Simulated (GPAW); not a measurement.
Sb:

```
CELL_PARAMETERS angstrom
-1.57654 1.57654 2.71194
1.57654 -1.57654 2.71194
1.57654 1.57654 -2.71194
ATOMIC_POSITIONS crystal
Sb 0.00000 0.00000 0.00000
```

This isn't the form of Sb at room conditions, which is rhombohedral.

- Program: GPAW 26.7.0
- Task: relaxation of cell and atoms
- Functional: PBEsol
- Potentials or basis: PAW data sets generated in the run's folder for this functional
- Cutoff: 600 eV
- Basis: pw
- k mesh: 9 × 9 × 9
- Occupations: fermi-dirac, width 0.05 eV
- Spin: no spin polarisation

At the start: pressure -1.5 GPa; volume 26.96 Å³/atom.

Where does the relaxation end?

Over 5 steps the energy falls by 3.9 meV/atom and the volume is 26.42 Å³/atom (-2.0 %); space group I4/mmm (No. 139, to 0.05 Å).

Step by step:
```
step  energy change (eV)  largest force (eV/Å)  pressure (GPa)  volume (Å³)
   1              0.0000                0.0000           -1.48        26.96
   2             -0.0023                0.0000           -0.79        26.68
   3             -0.0034                0.0000            0.11        26.33
   4             -0.0035                0.0000            0.09        26.34
   5             -0.0039                0.0000            0.01        26.42
```

Final structure:
```xyz
1
Lattice="-1.5566 1.5566 2.7261 1.5566 -1.5566 2.7261 1.5566 1.5566 -2.7261" Properties=species:S:1:pos:R:3 pbc="T T T"
Sb    0.0000    0.0000    0.0000
```

Caveat: the real-space grid changes only in steps as the cell moves.

Run time: the PBEsol cell relaxation behind this took 50 s (wall time) on one thread of Arm Neoverse V2. The host was shared with other jobs.
